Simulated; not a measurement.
**TaRu: the effect of functional**

TaRu:

```
Ta Ru
1.0
     1.68656   -2.38754    0.00000
     1.68656    2.38754    0.00000
     0.00000    0.00000    4.24406
Ta Ru
1 1
Direct
  0.50000 0.50000 0.50000
  0.00000 0.00000 0.00000
```

The cell comes from a database or a generator and needn't be the stable form of this composition.

The cell isn't the ideal one: volume scaled by 1.06.

Alike in all runs:

- Program: an electronic-structure code
- Task: single point
- Potentials or basis: all-electron LAPW, scalar-relativistic
- Basis error allowed: 0.001 eV/atom
- k mesh: 10 × 10 × 7
- Occupations: fermi-dirac, width 0.05 eV
- Spin: no spin polarisation

| functional | cutoff | pressure (GPa) |
| --- | --- | --- |
| LDA | 282 eV (chosen from the basis error) | ? |
| PBEsol | 283 eV (chosen from the basis error) | -20.1 |
| r2SCAN | 283 eV (chosen from the basis error) | -17.1 |

Task: What does the run with functional LDA give?

Result: Pressure -24.8 GPa.

Runs at the PBE level aren't shown here.

Wall times with 2 atoms in the input: LDA single point, 58 s; r2SCAN single point, 62 s; PBEsol single point, 69 s. They ran on one thread of Intel Xeon Platinum 8259CL (Skylake/Cascade Lake). This isn't a like-for-like benchmark. The hosts were shared, and the program was a development build.
